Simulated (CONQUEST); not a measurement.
The system is ZrS2.

```
Zr S
1.0
     3.69138    0.00000    0.00000
     0.00000    6.04108    0.00000
     0.00000    0.00000    6.39366
Zr S
2 4
Cartesian
  0.0000 0.0000 0.0000
  1.8457 0.0000 3.1968
  0.0000 1.4372 4.2624
  1.8457 1.4372 1.0656
  0.0000 4.6038 2.1312
  1.8457 4.6038 5.3281
```

The cell is a database's computed one.

| Quantity | Value |
| --- | --- |
| Program | CONQUEST 1.3 |
| Task | single point |
| Functional | PBEsol |
| Potentials or basis | PseudoDojo NC PBEsol, DZP, grid cutoff 120 Ha |
| k mesh | 7 × 5 × 4 |
| Occupations | fermi-dirac, width 0.05 eV |
| Spin | no spin polarisation |

On this cell: pressure -2.2 GPa; largest force 0.052 eV/Å; band gap on the k mesh 0.83 eV.

The same run follows on a disturbed copy (atoms moved at random, drawn with an rms of 0.05 Å):

```
CELL_PARAMETERS angstrom
3.69138 0.00000 0.00000
0.00000 6.04108 0.00000
0.00000 0.00000 6.39366
ATOMIC_POSITIONS crystal
Zr 0.00030 0.00065 0.00117
Zr 0.50030 0.00065 0.50117
S 0.00461 0.24361 0.66357
S 0.50461 0.24361 0.16357
S 0.01049 0.75504 0.33614
S 0.51049 0.75504 0.83614
```

**Question.** What changes?

**Answer.** The energy moves by +5.3 meV/atom; pressure -4.1 GPa; largest force 0.420 eV/Å; band gap on the k mesh 0.78 eV.

Forces in eV/Å, atoms in the order of the input:
```
Zr   0.048 -0.107 -0.020
Zr   0.048 -0.107 -0.020
S    0.042 -0.302  0.133
S    0.042 -0.302  0.133
S   -0.096  0.392 -0.116
S   -0.096  0.392 -0.116
```

Stress tensor (GPa, compression positive):
```
-4.34  0.42  0.10
 0.42 -3.27  0.76
 0.10  0.76 -4.78
```

The forces don't sum to zero, so they hold noise of the program's grid.

Caveats: the box holds several primitive cells, so bands are folded and the points are those of the box's own zone; an odd mesh through Γ misses points on the zone boundary, where band edges often lie; the basis of atomic orbitals isn't converged, which shifts pressures, moduli and gaps; this functional lacks dispersion, which binds the layers, so the pressure and a relaxed spacing across them are unreliable (some runs).

Of two timed runs behind this (PBEsol single point), the shorter took 58 s of wall time and the longer 64 s, on one thread of Intel Xeon Platinum 8488C (Sapphire Rapids). Launch command: `OMP_NUM_THREADS=1 Conquest`. The hosts were shared with other jobs, which can slow a run.
